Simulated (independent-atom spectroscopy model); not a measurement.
## Ba₃NaIrO₆: ion backscattering

Material: Ba₃NaIrO₆, density 6.555 g/cm³ (from a DFT-relaxed cell). Calculated for a thin film: kinematic factor at the mean atomic weight, Rutherford cross section in the laboratory frame with L'Ecuyer screening, area = atoms × cross section. Energy loss, isotope splitting and nuclear resonances are left out, resolution is ideal, and atoms about as light as the ion give no peak.

Conditions: 2.3 MeV ⁴He ions, scattering angle 165°.

| energy (keV) | assignment | relative intensity | kinematic factor | cross section (b/sr) |
| --- | --- | --- | --- | --- |
| 842 | O | 3.6 | 0.3659 | 0.0572 |
| 1152 | Na | 1.2 | 0.5007 | 0.115 |
| 2051 | Ba | 100.0 | 0.8917 | 3.15 |
| 2119 | Ir | 62.8 | 0.9214 | 5.92 |

Q: How do the shares of the listed intensity compare with the atomic fractions?

A: Ba: 59.7 % of the intensity, 27.3 % of the atoms; Ir: 37.4 % of the intensity, 9.1 % of the atoms; O: 2.2 % of the intensity, 54.5 % of the atoms; Na: 0.7 % of the intensity, 9.1 % of the atoms. The Rutherford cross section grows roughly as Z².
